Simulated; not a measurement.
Write the native input for the program that does the following.

```yaml
Task: band structure
Functional: PBE
Potentials_or_basis: built-in PAW
Cutoff: "420 eV (not typed: the program's choice for these potentials)"
k_mesh: 5 × 5 × 3
Occupations: fermi-dirac, width 0.05 eV
Spin: non-collinear spin, ferromagnetic start, spin-orbit coupling
Starting_moments: "[[4.95, 4.95, 0.0], [0.0, 0.0, 0.0], [0.0, 0.0, 0.0], [0.0, 0.0, 0.0], [0.0, 0.0, 0.0]] μB"
Path: "[[\"G\", \"M\", \"K\", \"G\", \"A\", \"L\", \"H\", \"A\"], [\"L\", \"M\"], [\"K\", \"H\"]]"
Points_for_each_segment_of_the_path: 14
```

EuMg2Sb2:

```
Eu Sb Mg
1.0
     4.69500    0.00000    0.00000
    -2.34750    4.06599    0.00000
     0.00000    0.00000    7.72400
Eu Sb Mg
1 2 2
Direct
  0.00000 0.00000 0.00000
  0.33333 0.66667 0.25290
  0.66667 0.33333 0.74710
  0.66667 0.33333 0.36920
  0.33333 0.66667 0.63080
```

These files were run (other wordings do the same):

input.yaml

```yaml
crystal:
  lattice:
    - [4.695, 0.0, 0.0]
    - [-2.3475, 4.0659892708, 0.0]
    - [0.0, 0.0, 7.724]
  atoms:
    - { symbol: Eu, position: [0.0, 0.0, 0.0], spin: 7.0, spin_axis: [4.95, 4.95, 0.0] }
    - { symbol: Sb, position: [0.3333333333, 0.6666666667, 0.2529] }
    - { symbol: Sb, position: [0.6666666667, 0.3333333333, 0.7471] }
    - { symbol: Mg, position: [0.6666666667, 0.3333333333, 0.3692] }
    - { symbol: Mg, position: [0.3333333333, 0.6666666667, 0.6308] }
hamiltonian:
  xc: pbe
  pseudopotentials: { kind: paw_fr }
magnetization:
  noncollinear: true
  spin_orbit: true
kpoints:
  mp_grid: { grid: [5, 5, 3] }
  band_path:
    path:
      - [[0.0, 0.0, 0.0], [0.5, 0.0, 0.0], [0.3333333333, 0.3333333333, 0.0], [0.0, 0.0, 0.0], [0.0, 0.0, 0.5], [0.5, 0.0, 0.5], [0.3333333333, 0.3333333333, 0.5], [0.0, 0.0, 0.5]]
      - [[0.5, 0.0, 0.5], [0.5, 0.0, 0.0]]
      - [[0.3333333333, 0.3333333333, 0.0], [0.3333333333, 0.3333333333, 0.5]]
    npoints: 14
scf:
  occupations: { method: fermi_dirac, width: 0.05 }
  n_extra_bands: 12
output:
  forces: true
  stress: true
  eigenvalues: true
  fatbands: true
```

Potentials or basis: built-in PAW.

Command:

```console
$ dft run input.yaml --threads 2 --pin off --max-ram 5632MiB --backend cpu --events-out ev --progress --plain --runs-dir out
```

It gave:

The pressure is 0.3 GPa. The largest force is 0.132 eV/Å, the band gap on the k mesh is none (metal or under the smearing width) and the net moment is 6.96 μB per cell. The absolute moment is 7.13 μB per cell.

Caveat: a cell with one magnetic atom can't hold antiferromagnetic order, which such compounds often take; without U or exact exchange the f levels are misplaced, which can close gaps and shift moments and volumes; the thresholds are loose for stress.

It took 2.7 min on 2 threads of Intel(R) Xeon(R) 6975P-C (Granite Rapids) (shared host), peak memory 1.7 GiB.
